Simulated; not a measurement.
**ZnSe: further runs on the relaxed cell**

Aim: for ZnSe, see how the gap depends on the functional.

Method: DFT PBE and HSE06 and PBE0 (the runs whose input is shown use HSE06 and PBE0), scalar-relativistic, plane waves, PAW.

2 further runs of the same task are left out: 2 set aside as unsound or not needed.

## 1. The system as given

It takes space group F-43m (No. 216, cubic). The conventional cell has a = 5.732 Å, b = 5.732 Å, c = 5.732 Å, α = 90.00°, β = 90.00°, γ = 90.00°. Around Zn (site symmetry -43m) lie 4 Se at 2.48 Å. Se (site symmetry -43m) is surrounded by 4 Zn at 2.48 Å.

Coordinates:

```xyz
2
Lattice="0.0000 2.8659 2.8659 2.8659 0.0000 2.8659 2.8659 2.8659 0.0000" Properties=species:S:1:pos:R:3 pbc="T T T"
Zn    0.0000    0.0000    0.0000
Se    1.4330    1.4330    1.4330
```

This cell was relaxed beforehand with the same method: volume 23.54 Å³/atom, gap on the mesh 1.15 eV.

## 2. The same geometry with HSE06

input.yaml

```yaml
crystal:
  lattice:
    - [0.0, 2.8659201436, 2.8659201436]
    - [2.8659201436, 0.0, 2.8659201436]
    - [2.8659201436, 2.8659201436, 0.0]
  atoms:
    - { symbol: Zn, position: [0.0, 0.0, 0.0] }
    - { symbol: Se, position: [0.25, 0.25, 0.25] }
basis:
  ecutwfc: 420
kpoints:
  mp_grid: { grid: [6, 6, 6] }
  band_path:
    path:
      - [[0.0, 0.0, 0.0], [-0.5, -0.5, 0.0], [-0.375, -0.375, 0.25]]
      - [[-0.375, 0.0, 0.375], [0.0, 0.0, 0.0], [0.0, 0.0, 0.5], [-0.5, -0.25, 0.25], [-0.5, -0.5, 0.0]]
    npoints: 4
hamiltonian:
  xc: hse06
scf:
  occupations: { method: gaussian, width: 0.02 }
output:
  forces: true
  stress: true
  eigenvalues: true
  populations: true
  dos: { projected: true, de: 0.02 }
  bader: false
```

On the command line:

```bash
> dft run input.yaml --threads 2 --pin off --max-ram 5120MiB --backend cpu --events-out ev --progress --plain --runs-dir out
```

## 3. Level of theory: PBE0

input.yaml: that of step 2 with these lines changed.

```diff
@@ -18,3 +18,3 @@
 hamiltonian:
-  xc: hse06
+  xc: pbe0
 scf:
@@ -28 +28,5 @@
   bader: false
+  write_density: true
+  write_potential: true
+  elf: true
+  volumetric_format: npy
```

(Steps that only read results are left out.)

What does the calculation give? Wanted: gap (for each run or level that gives them).

As calculated:

| quantity | value |
| --- | --- |
| gap (HSE06) | 2.26 eV, direct on the path |
| gap (PBE0) | 2.88 eV, direct on the path |

**Reading.** The gap runs from 2.26 eV with HSE06 to 2.88 eV with PBE0. Exact exchange in PBE0 widens it by 0.62 eV. At this fixed cell PBE0 gives -1.2 GPa, so it would relax to a smaller volume. For HSE06: A measured gap of ZnSe is 2.695 eV (an exciton energy, a little under the gap; 300 K; “Alloy Disordering Effects on the Thermal Conductivity and Energy Gap Temperature Dependence of Cd1−xZnxSe Ternary Crystals Grown by the Bridgman Method”, 2023, pmc:10253836); the calculated 2.26 eV misses it by -0.43 eV. It is a Kohn-Sham gap, without temperature or zero-point motion. The other levels miss it by +0.19 eV (PBE0).

**Sources of the measured values.**

From “Alloy Disordering Effects on the Thermal Conductivity and Energy Gap Temperature Dependence of Cd1−xZnxSe Ternary Crystals Grown by the Bridgman Method”, 2023, pmc:10253836, for a bulk crystal of ZnSe at 300 K: band gap 2.695 ± 0.003 eV (an exciton energy, a little under the gap).

Run times: 4 of the runs behind this (inputs of 2 atoms) took 6 s to 5.2 min of wall time each, on 2 threads of Arm Neoverse V1 or Intel Xeon Platinum 8375C (Ice Lake). Among them: PBE cell relaxation, 6 s; HSE06 single point, 4 min; PBE0 single point, 5.2 min. This isn't a like-for-like benchmark. The hosts were shared, and the program was a development build.
